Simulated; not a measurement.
These are results of DFT PBE, scalar-relativistic, plane waves, PAW, not measurements. All cells share a 420 eV cutoff and Γ-centred k meshes spaced at most about 0.3 Å⁻¹ (about 0.25 or finer for metals, 2π included). Collinear spin in cells that started with moments and kept them past the coarse steps, no spin elsewhere.

Temperature and zero-point effects are left out.

Two forms of MoRh3 were relaxed alike.

A. (no spin)

Space group P6_3/mmc (No. 194). a = 5.498 Å, b = 5.498 Å, c = 4.367 Å, α = 90.00°, β = 90.00°, γ = 120.00°
```
atom  site  symmetry       x       y       z
  Mo    2c      -6m2  0.3333  0.6667  0.2500
  Rh    6h       mm2  0.8330  0.6661  0.2500
```

B. (site moments under 0.1 μB)

Space group P-6m2 (No. 187). a = 2.756 Å, b = 2.756 Å, c = 8.795 Å, α = 90.00°, β = 90.00°, γ = 120.00°
| atom | site | symmetry | x | y | z |
| --- | --- | --- | --- | --- | --- |
| Mo | 1a | -6m2 | 0.0000 | 0.0000 | 0.0000 |
| Rh | 1b | -6m2 | 0.0000 | 0.0000 | 0.5000 |
| Rh | 2i | 3m. | 0.6667 | 0.3333 | 0.2450 |

**Question.** Which is lower in energy, and by how much?

**Answer.** A is lower, by 160 meV/atom. A has the Ni3Sn (D0_19) type, space group P6_3/mmc (No. 194), 14.3 Å³/atom and no gap on its mesh; B has Mo and Rh ordered on hcp sites, space group P-6m2 (No. 187), 14.5 Å³/atom and no gap. Counting all near atoms (those within 1.25 times the shortest distance at each site), A and B both have Mo 12, Rh 12. Origin: A is a cell as deposited in COD, relaxed; B is a Materials Project cell, relaxed.

Run times: of two of the runs behind this (PBE cell relaxation; inputs of 4 to 8 atoms), the shorter took 3.5 min of wall time and the longer 8.6 min, on one thread of Arm Neoverse V2. Launch command: `dft run input.yaml --threads 1 --pin off --max-ram 2560MiB --backend cpu --events-out ev --progress --plain --runs-dir out`. The hosts were shared, and the program was a development build.
